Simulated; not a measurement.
Run this with the program's Python interface and show what comes out.

`ksc2f7_reaction.py`:
```python
# -*- coding: utf-8 -*-
"""Reaction energy of KSc2F7 from KF and ScF3, at the given cells."""

from collections import Counter
import warnings

import dft as az
import numpy as np
from pymatgen.analysis.reaction_calculator import ComputedReaction
from pymatgen.entries.computed_entries import ComputedEntry

SETTINGS = {
    "xc": "pbesol",
    "cutoff": 550,
    "k_spacing": 0.44,
    "filling": "fermi_dirac",
    "smearing_width": 0.02,
}

PHASES = {
    "KSc2F7 Cmmm": (
        [(3.27206798, -5.29481053, 0.0), (3.27206798, 5.29481053, 0.0), (0.0, 0.0, 4.04834484)],
        [
            ("K", (0.0, 0.0, 0.0)),
            ("Sc", (0.30657857, 0.69342143, 0.5)),
            ("Sc", (0.69342143, 0.30657857, 0.5)),
            ("F", (0.29680315, 0.70319685, 0.0)),
            ("F", (0.70319685, 0.29680315, 0.0)),
            ("F", (0.33323063, 0.04528462, 0.5)),
            ("F", (0.66676937, 0.95471538, 0.5)),
            ("F", (0.04528462, 0.33323063, 0.5)),
            ("F", (0.95471538, 0.66676937, 0.5)),
            ("F", (0.5, 0.5, 0.5)),
        ],
    ),
    "KF Fm-3m": (
        [(0.0, 2.67185, 2.67185), (2.67185, 0.0, 2.67185), (2.67185, 2.67185, 0.0)],
        [
            ("K", (0.0, 0.0, 0.0)),
            ("F", (0.5, 0.5, 0.5)),
        ],
    ),
    "ScF3 R-3c": (
        [(2.6222245, 1.51394202, 4.70307383), (-2.6222245, 1.51394202, 4.70307383), (0.0, -3.02788404, 4.70307383)],
        [
            ("Sc", (0.0, 0.0, 0.0)),
            ("Sc", (0.5, 0.5, 0.5)),
            ("F", (0.8523, 0.25, 0.6477)),
            ("F", (0.6477, 0.8523, 0.25)),
            ("F", (0.25, 0.6477, 0.8523)),
            ("F", (0.1477, 0.75, 0.3523)),
            ("F", (0.3523, 0.1477, 0.75)),
            ("F", (0.75, 0.3523, 0.1477)),
        ],
    ),
}


def build(vectors, sites):
    crystal = az.Crystal(lattice=az.Lattice.of(vectors))
    for symbol, position in sites:
        crystal = crystal.atom(symbol, position)
    return crystal


def run_phase(name, crystal):
    calc = crystal.calculation()
    calc = calc.functional(SETTINGS["xc"])
    calc = calc.basis(SETTINGS["cutoff"])
    calc = calc.kpoints(spacing=SETTINGS["k_spacing"])
    calc = calc.occupations(SETTINGS["filling"], width=SETTINGS["smearing_width"])
    calc = calc.stress()
    return calc.run()


def counts(outcome):
    return Counter(site.symbol for site in outcome.lattice.sites)


def volume_per_atom(outcome):
    return abs(np.linalg.det(outcome.lattice.cell_ang)) / len(outcome.lattice.sites)

warnings.simplefilter("ignore")

phases = {name: build(*cell) for name, cell in PHASES.items()}

done = {}
for name, crystal in phases.items():
    done[name] = run_phase(name, crystal)
    print(f"{name}: {done[name].report['energy_sigma0_ev']:.4f} eV, {len(done[name].lattice.sites)} atoms")

entry = {name: ComputedEntry(dict(counts(o)), o.report["energy_sigma0_ev"]) for name, o in done.items()}
reaction = ComputedReaction([entry["KF Fm-3m"], entry["ScF3 R-3c"]], [entry["KSc2F7 Cmmm"]])
reaction.normalize_to(entry["KSc2F7 Cmmm"].composition.reduced_composition)
print(reaction)
print("energy per formula unit of the product:", round(reaction.calculated_reaction_energy, 4), "eV")
for name, o in done.items():
    print(f"  {name:18s} {volume_per_atom(o):7.3f} A^3/atom")
```

```console
$ python ksc2f7_reaction.py
KSc2F7 Cmmm: -11360.0881 eV, 10 atoms
KF Fm-3m: -2319.1093 eV, 2 atoms
ScF3 R-3c: -9040.2861 eV, 8 atoms
KF + 2 ScF3 -> KSc2F7
energy per formula unit of the product: -0.6926 eV
  KSc2F7 Cmmm         14.027 A^3/atom
  KF Fm-3m            19.074 A^3/atom
  ScF3 R-3c           14.003 A^3/atom
```

Absolute energies stand on the zero of these potentials, so only differences at equal settings mean something. Spin is left out of this run. The cells come from databases of deposited and of computed structures, and not all need be stable phases. The reactants and the product are the structures named, not necessarily the lowest of each compound, so sign and change of volume hang on that choice. A semilocal functional's error on such energies is often 0.05 to 0.1 eV an atom, and 0.1 to 0.3 eV against gases such as O2 or F2. The whole script took 14 s on 1 thread of Arm Neoverse V1 (shared host), peak memory 0.64 GiB.
